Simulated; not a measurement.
Defect calculation, host HfO2

All numbers below come from DFT PBE, scalar-relativistic, plane waves, PAW. (420 eV cutoff, 2×2×2 k-mesh, shifted by half a step, Gaussian smearing of 0.01 eV, collinear spin)

Host crystal, relaxed:

```
CELL_PARAMETERS angstrom
3.60430 0.00000 0.00000
0.00000 3.60430 0.00000
0.00000 0.00000 5.26397
ATOMIC_POSITIONS crystal
Hf 0.50000 0.50000 0.50000
Hf 0.00000 0.00000 0.00000
O 0.00000 0.50000 0.69325
O 0.50000 0.00000 0.80675
O 0.50000 0.00000 0.30675
O 0.00000 0.50000 0.19325
```

Supercell of 48 atoms, rows in host cell vectors: 0 2 1; 2 0 -1; -2 0 -1. Atoms relax at the host's cell, keeping the symmetry that the supercell leaves at the site. The cell is small, so energies carry finite-size errors of tenths of an eV. The host's Kohn–Sham gap is 4.67 eV. Atoms are taken from and returned to the elements' standard states.

Spin-orbit coupling is left out, which matters for the bands and energies of heavy elements. The starting moments were lost, and the run ended without a moment.

The defect is a foreign atom on a Hf site at (0.500, 0.500, 0.500) of the host cell.

```tsv
charge	E_f at the valence band top (eV)	moment (μB)	largest move (Å)	atoms near the site
0	9.07	0.00	0.12	4 O at 1.99 Å, 4 O at 2.46 Å
```

Which element is it? Judge by the nearest distance in charge 0 and covalent radii.
A. B
B. O
C. Ru
D. K
E. Cl

C. The nearest neighbour is O at 1.99 Å, and the summed covalent radii with O are 1.50 Å for B, 1.68 Å for Cl, 2.69 Å for K, 1.32 Å for O, 2.12 Å for Ru, so Ru fits best. Bonds can miss such sums by a tenth of an ångström or more.

Time and hardware: 5 of the runs behind this (inputs of 2 to 48 atoms) took 5.1 s to 8.8 min of wall time each (median 23 s), on 1 to 4 threads of Arm Neoverse V1 or virtual AMD Turin (Zen 5), where recorded. Among them: PBE single point, 23 s on 4 threads; PBE relaxation, 8.8 min on 4 threads. Each time covers all that its run computed. Some machines were shared, so the times are rough. The program was a development build.
